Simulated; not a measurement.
## CoCl2: the effect of Hubbard term

Crystal: CoCl2.

```xyz
3
Lattice="3.5400 0.0000 0.0000 -1.7700 3.0657 0.0000 0.0000 0.0000 5.9725" Properties=species:S:1:pos:R:3 pbc="T T T"
Co    0.0000    0.0000    0.0000
Cl    0.0000    2.0438    1.3244
Cl    1.7700    1.0219    4.6481
```

The cell comes from a database or a generator and needn't be the stable form of this composition.

Alike in all runs:

* Program: an electronic-structure code
* Task: projected density of states
* Functional: r2SCAN
* Potentials or basis: built-in PAW
* Cutoff: 500 eV (not typed: the program's choice for these potentials)
* k mesh: 9 × 9 × 5
* Occupations: fermi-dirac, width 0.05 eV
* Spin: collinear spin, ferromagnetic start
* Starting moments: [2.0, 0.0, 0.0] μB
* Hubbard projectors: ortho-atomic (the default)
* Double counting: fll (the default)

```csv
Hubbard term,gap on the mesh (eV),pressure (GPa),largest force (eV/Å)
none,1.54,0.1,0.01
Co d U = 1 eV,2.41,0.7,0.06
Co d U = 2 eV,2.95,1.3,0.12
Co d U = 3 eV,3.45,1.8,0.19
Co d U = 4 eV,3.92,2.3,0.25
Co d U = 5 eV,4.39,2.8,0.31
Co d U = 6 eV,4.83,3.2,0.37
Co d U = 8 eV,?,?,?
```

Question: What does the run with Hubbard term Co d U = 8 eV give?

Answer: gap on the mesh 5.66 eV; pressure 4.1 GPa; largest force 0.49 eV/Å.

Worked out: A parabola through the other rows of the gap on the mesh, of slope 0.224 eV per eV there, extrapolates to 5.36 eV, against the run's 5.66. A parabola through the other rows of the pressure, of slope 0.339 GPa per eV there, extrapolates to 4.0 GPa, against the run's 4.1. A straight line through the other rows of the largest force, of slope 0.0611 eV/Å per eV, extrapolates to 0.49 eV/Å, against the run's 0.49.

Caveats: the magnetic or orbital state may not be the lowest; odd divisions of the mesh miss points on the zone boundary, where band edges often lie, so the gap on the mesh can be too wide; a cell with one magnetic atom can't hold antiferromagnetic order, which such compounds often take; the PAW data sets come from PBE, with cores solved anew for the run's functional, which leaves a small shift of forces and pressure; the density of states is complete only up to the lowest level of the last band computed.

A k mesh can miss the band edges.

Runs at the PBE level aren't shown here.

Run times: 8 timed runs behind this (inputs of 3 atoms) needed 66 s to 1.9 min of wall time each (median 1.8 min), on 2 threads of Arm Neoverse V1. Launch command: `dft run input.yaml --threads 2 --pin off --max-ram 5632MiB --backend cpu --events-out ev --progress --plain --runs-dir out`. The hosts were shared, so the times are rough. The program was a development build.
